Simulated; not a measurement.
Crystal: GaGeTe.

```
Te Ge Ga
1.0
     2.03608    1.17553   12.00491
    -2.03608    1.17553   12.00491
     0.00000   -2.35107   12.00491
Te Ge Ga
2 2 2
Direct
  0.88637 0.88637 0.88637
  0.11363 0.11363 0.11363
  0.67776 0.67776 0.67776
  0.32224 0.32224 0.32224
  0.74541 0.74541 0.74541
  0.25459 0.25459 0.25459
```

The cell is a database's computed one.

* Program: an electronic-structure code
* Task: relaxation of cell and atoms
* Functional: PBE
* Dispersion: D4
* Potentials or basis: built-in PAW
* Cutoff: 420 eV (not typed: the program's choice for these potentials)
* k mesh: 8 × 8 × 8
* Occupations: fermi-dirac, width 0.05 eV
* Spin: no spin polarisation

At the start: volume 28.73 Å³/atom.

**Question.** How do energy, volume and symmetry change on relaxing?

**Answer.** It ends after 7 steps and the volume is 27.29 Å³/atom (-5.0 %); space group R-3m (No. 166, to 0.05 Å).

The path:
| step | energy change (eV) | largest force (eV/Å) | volume (Å³) |
| --- | --- | --- | --- |
| 1 | 0.0000 | 0.2051 | 172.40 |
| 2 | -0.0339 | 0.2740 | 165.65 |
| 3 | -0.0547 | 0.0859 | 164.31 |
| 4 | -0.0572 | 0.0054 | 163.98 |
| 5 | -0.0557 | 0.0054 | 163.98 |
| 6 | -0.0557 | 0.0039 | 163.72 |
| 7 | -0.0557 | 0.0039 | 163.72 |

Final structure:
```yaml
crystal:
  lattice:
    - [2.02963, 1.17181, 11.47295]
    - [-2.02963, 1.17181, 11.47295]
    - [0.00000, -2.34361, 11.47295]
  atoms:
    - { symbol: Te, position: [0.88041, 0.88041, 0.88041] }
    - { symbol: Te, position: [0.11959, 0.11959, 0.11959] }
    - { symbol: Ge, position: [0.67830, 0.67830, 0.67830] }
    - { symbol: Ge, position: [0.32170, 0.32170, 0.32170] }
    - { symbol: Ga, position: [0.74914, 0.74914, 0.74914] }
    - { symbol: Ga, position: [0.25086, 0.25086, 0.25086] }
```

Caveat: the plane-wave basis is chosen anew once the cell has moved, so the energies of steps on either side of that aren't comparable.

Run time: the PBE+D4 cell relaxation behind this (6 atoms in its input) needed 96 s (wall time) on 2 threads of Arm Neoverse V1, with a peak memory of 0.75 GiB. Command: `dft run input.yaml --threads 2 --pin off --max-ram 5632MiB --backend cpu --events-out ev --progress --plain --runs-dir out`. The host was shared, so the time is rough. The program was a development build.
